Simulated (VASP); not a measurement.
PbAu2:

```
Pb Au
1.0
     0.00000    3.96350    3.96350
     3.96350    0.00000    3.96350
     3.96350    3.96350    0.00000
Pb Au
2 4
Direct
  0.75000 0.75000 0.75000
  0.50000 0.50000 0.50000
  0.12500 0.62500 0.12500
  0.12500 0.12500 0.62500
  0.62500 0.12500 0.12500
  0.12500 0.12500 0.12500
```

| Item | Value |
| --- | --- |
| Program | VASP 6.6.1 |
| Task | relaxation of cell and atoms |
| Functional | PBE |
| Potentials or basis | VASP PAW PBE potentials, release 64 (Pb_d_GW, Au_GW) |
| Cutoff | 630 eV |
| k mesh | 6 × 6 × 6 |
| Occupations | fermi-dirac, width 0.05 eV |
| Spin | no spin polarisation |

At the start: pressure 7.0 GPa; volume 20.75 Å³/atom.

Task: How do energy, volume and symmetry change on relaxing?

Result: Over 3 steps the energy falls by 29.6 meV/atom and the volume is 22.22 Å³/atom (+7.1 %); space group Fd-3m (No. 227, to 0.05 Å).

Step by step:
```csv
step,energy change (eV),largest force (eV/Å),pressure (GPa),volume (Å³)
1,0.0000,0.0000,7.02,124.53
2,-0.0535,0.0000,-4.43,141.64
3,-0.1775,0.0000,-0.05,133.32
```

Final structure:
```
Pb Au
1.0
     0.00000    4.05463    4.05463
     4.05463    0.00000    4.05463
     4.05463    4.05463    0.00000
Pb Au
2 4
Direct
  0.75000 0.75000 0.75000
  0.50000 0.50000 0.50000
  0.12500 0.62500 0.12500
  0.12500 0.12500 0.62500
  0.62500 0.12500 0.12500
  0.12500 0.12500 0.12500
```

Timing: the PBE cell relaxation behind this (6 atoms in its input) took 29 min on one MPI rank of Intel Xeon Platinum 8259CL (Skylake/Cascade Lake). Command: `mpirun -np 1 vasp_std > vasp.out`. The host was shared, so the time is rough.
